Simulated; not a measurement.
# MnSe: magnetic order and moments

The task here is to estimate one member of a computed series from the others.

Method: DFT PBE, scalar-relativistic, plane waves, PAW.

2 further runs of the same task are left out: 1 that didn't finish, 1 set aside as unsound or not needed.

## Starting point

Symmetry: P6_3/mmc, No. 194, hexagonal system. The conventional cell has a = 3.859 Å, b = 3.859 Å, c = 5.972 Å, α = 90.00°, β = 90.00°, γ = 120.00°. Mn (site symmetry -3m) is surrounded by 6 Se at 2.68 Å and 2 Mn at 2.99 Å. Se (site symmetry -6m2) is surrounded by 6 Mn at 2.68 Å.

Structure file:

```
Mn Se
1.0
     3.85937    0.00000    0.00000
    -1.92968    3.34231    0.00000
     0.00000    0.00000    5.97241
Mn Se
2 2
Direct
  0.00000 0.00000 0.00000
  0.00000 0.00000 0.50000
  0.66667 0.33333 0.25000
  0.33333 0.66667 0.75000
```

Source of the structure: the Materials Project (structure only). It is taken as it stands there.

## The base run, which the others are set against

The input, input.yaml:

```yaml
crystal:
  lattice:
    - [3.8593697997, 0.0, 0.0]
    - [-1.9296848998, 3.3423122891, 0.0]
    - [0.0, 0.0, 5.972411]
  atoms:
    - { symbol: Mn, position: [0.0, 0.0, 0.0], spin: 4.34 }
    - { symbol: Mn, position: [0.0, 0.0, 0.5], spin: 4.34 }
    - { symbol: Se, position: [0.66666667, 0.33333333, 0.25] }
    - { symbol: Se, position: [0.33333333, 0.66666667, 0.75] }
basis:
  ecutwfc: 420
kpoints:
  mp_grid: { grid: [12, 12, 8] }
hamiltonian:
  xc: pbe
scf:
  occupations: { method: gaussian, width: 0.1 }
output:
  forces: true
  stress: true
  eigenvalues: true
  populations: true
  write_density: true
  write_potential: true
  elf: true
  volumetric_format: npy
magnetization:
  spin_polarized: true
```

It was run beforehand and gave: -4684.2821 eV/atom at zero smearing, pressure -0.53 GPa, largest force 0.000 eV/Å, no gap on the mesh, site moments Mn +3.97 (×2), Se +0.07 (×2) μB, in 11 SCF cycles and 45 s.

The first run:

The input, input.yaml:

```yaml
crystal:
  lattice:
    - [3.8593697997, 0.0, 0.0]
    - [-1.9296848998, 3.3423122891, 0.0]
    - [0.0, 0.0, 5.972411]
  atoms:
    - { symbol: Mn, position: [0.0, 0.0, 0.0] }
    - { symbol: Mn, position: [0.0, 0.0, 0.5] }
    - { symbol: Se, position: [0.6666666667, 0.3333333333, 0.25] }
    - { symbol: Se, position: [0.3333333333, 0.6666666667, 0.75] }
basis:
  ecutwfc: 420
kpoints:
  mp_grid: { grid: [12, 12, 8] }
hamiltonian:
  xc: pbe
scf:
  occupations: { method: gaussian, width: 0.1 }
  lower_state_search: "off"
output:
  forces: true
  stress: true
  eigenvalues: true
```

The run is started by

```sh
$ dft run input.yaml --threads 1 --pin off --max-ram 2560MiB --backend cpu --events-out ev --progress --plain --runs-dir out
```

Steps of the session up to this table: Magnetic start: no spin polarisation; Start: ferromagnetic; Magnetic start: large parallel starting moments; Start: antiferromagnetic in the cell, signs +-; Start: antiferromagnetic, doubled cell, propagation vector (0, 0, 1/2); Start: antiferromagnetic, doubled cell, propagation vector (0, 1/2, 0); Magnetic start: small parallel starting moments.

One of the session's tables, all rows but one given; the rest of the session is left out.

It belongs to the step «Which state is lowest». 

| start | energy above the lowest (meV/atom) | pressure (GPa) |
| --- | --- | --- |
| antiferromagnetic in the cell, signs +- | 0.00 | -0.1 |
| antiferromagnetic, doubled cell, propagation vector (0, 0, 1/2) | 63.1 | 0.9 |
| antiferromagnetic, doubled cell, propagation vector (0, 1/2, 0) | ? | ? |
| ferromagnetic | 109 | -0.5 |
| large parallel starting moments | 109 | -0.5 |
| small parallel starting moments | 109 | -0.5 |
| no spin | 864 | -20.2 |

Estimate the missing values for antiferromagnetic, doubled cell, propagation vector (0, 1/2, 0).

The run gave: energy above the lowest (meV/atom): 66.1; pressure (GPa): 1.0. In the column «energy above the lowest (meV/atom)» it lies between antiferromagnetic, doubled cell, propagation vector (0, 0, 1/2) (63.1) and ferromagnetic (109).

To keep in mind: Only these starts were tried, so a lower state is not ruled out.

Cost: 8 of the runs behind this (PBE single point; inputs of 4 to 8 atoms) needed 12 s to 3.1 min of wall time each (median 59 s), on one thread of Arm Neoverse V1. The hosts were shared with other jobs. The program was a development build.
